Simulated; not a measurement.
**Na₂Te: strain energy, fitted**

Na₂Te, Fm-3m, a = 7.279 Å. The structure is a COD entry; whether it is the stable form wasn't checked. The program: r2SCAN, PAW, 500 eV, Γ-centred 6×6×4 mesh on 6 atoms, Gaussian smearing 0.02 eV; no spin polarisation. Series: equal strain along all axes, cell held, atoms fixed by symmetry; x is the strain in per cent. y is the free energy over the unstrained cell, V0 = 32.133 Å³/atom.

```
x (%) y (meV/atom)
 -4.5         44.07
 -3.0             ?
 -1.5          4.43
  0.0          0.00
  1.5          3.98
  3.0         15.21
  4.5         32.66
```

Problem. Fit y = c2 x² + c3 x³ to the other rows, turn c2 into a modulus, and predict the missing energy.

Solution. Least squares on the rows shown. y = 1.8929 x² − 0.062822 x³. In eV per unit strain² c2 is 18.93; the stiffness is B for this strain (E = 9/2 B V0 ε², shape held): 2 × 18.93 × 160.2 / (9 × 32.133) = 21 GPa. At x = -3.0 the fit asked for gives 18.73 meV/atom. The run gave 18.61 meV/atom, so the fit is 0.12 meV/atom too high, within twice the rms miss on the fitted rows (0.07 meV/atom).

Cost: 14 of the runs behind this (inputs of 6 atoms) took 20 to 97 s of wall time each (median 51 s), on one thread of Arm Neoverse V1 or Arm Neoverse V2. The hosts were shared with other jobs. The program was a development build.
